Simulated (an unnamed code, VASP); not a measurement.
# MgO2 in VASP and in the unnamed code

```
CELL_PARAMETERS angstrom
4.82861 0.00000 0.00000
0.00000 4.82861 0.00000
0.00000 0.00000 4.82861
ATOMIC_POSITIONS crystal
Mg 0.00000 0.00000 0.00000
Mg 0.50000 0.00000 0.50000
Mg 0.50000 0.50000 0.00000
Mg 0.00000 0.50000 0.50000
O 0.58942 0.91058 0.08942
O 0.91058 0.08942 0.58942
O 0.08942 0.58942 0.91058
O 0.41058 0.41058 0.41058
O 0.58942 0.58942 0.58942
O 0.91058 0.41058 0.08942
O 0.08942 0.91058 0.41058
O 0.41058 0.08942 0.91058
```

The cell is a database's computed one.

Alike in both runs: task relaxation of cell and atoms; functional revPBE; k mesh 6 × 6 × 6; occupations fermi-dirac, width 0.05 eV; no spin polarisation.

|  | VASP | unnamed code |
| --- | --- | --- |
| version | VASP 6.6.1 | unnamed code |
| potentials or method | VASP PAW PBE potentials, release 64 (Mg, O) | unnamed-code PAW |
| plane-wave cutoff (eV) | 600 | 420 |
| valence electrons in the cell | 56 | 88 |

VASP gave:

```
relaxed volume (Å³/atom)                                     : 9.99
relaxed cell length with the largest relative difference (Å) : 4.930
energy change over the relaxation (meV/atom)                 : -15
```

Task: Estimate the unnamed code's values.

Result: Relaxed volume (Å³/atom): 10.06; relaxed cell length with the largest relative difference (Å): 4.942; energy change over the relaxation (meV/atom): -19.

The two sets of potentials don't hold the same shells in valence.

Caveats: the PAW data sets were made with another functional, which shifts forces and pressure a little (VASP); the plane-wave basis is chosen anew once the cell has moved, so the energies of steps on either side of that aren't comparable (unnamed code); the pressure holds a Pulay correction of +0.7 GPa for the finite cutoff (unnamed code); the PAW data sets come from PBE, with cores solved anew for the run's functional, which leaves a small shift of forces and pressure (unnamed code). A k mesh can miss the band edges.

Cost of the runs:

- unnamed code: 16 s of wall time on 4 threads of an Arm Neoverse V2, started by `dft run input.yaml --threads 4 --pin off --max-ram 11264MiB --backend cpu --events-out ev --progress --plain --runs-dir out`.

Each run was timed once on a host shared with other jobs, which can slow it. The unnamed code's time covers its whole relaxation, of 8 steps. The unnamed code was a development build. These times show the scale of the cost.
